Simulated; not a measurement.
SnAs: opening a crack plane

SnAs, Fm-3m, a = 5.713 Å. The structure is a COD entry; whether it is the stable form wasn't checked. The program: PBEsol, PAW, 420 eV, Γ-centred 17×17×6 mesh on 6 atoms, Gaussian smearing 0.15 eV; no spin polarisation. One cut on (111) per cell of 6 atoms is opened rigidly by x, between planes of Sn and As that stand 1.65 Å apart; y is the energy per area (14.133 Å², 1 eV/Å² = 16.02 J/m²).

| x (Å) | y (J/m²) |
| --- | --- |
| 0.00 | 0.000 |
| 0.25 | 0.107 |
| 0.50 | 0.347 |
| 1.00 | 0.871 |
| 1.50 | ? |
| 2.00 | 1.486 |
| 3.00 | 1.676 |
| 6.00 | 1.736 |

Fit the universal binding curve y = W[1 − (1 + x/l) e^(−x/l)] to the other rows, give the peak stress, and predict the missing value.

Least squares gives W = 1.74 J/m² and l = 0.597 Å. The stress dy/dx peaks at x = l with W/(e l) = 10.7 GPa, for rigid faces. At x = 1.50: x/l = 2.513, y = 1.245 J/m². The run gave 1.255 J/m², so the fit is 0.010 J/m² too low, within twice the rms miss on the fitted rows (0.008 J/m²).

Cost: 9 runs of about 19 core-minutes in all, on Arm Neoverse V2 (shared hosts).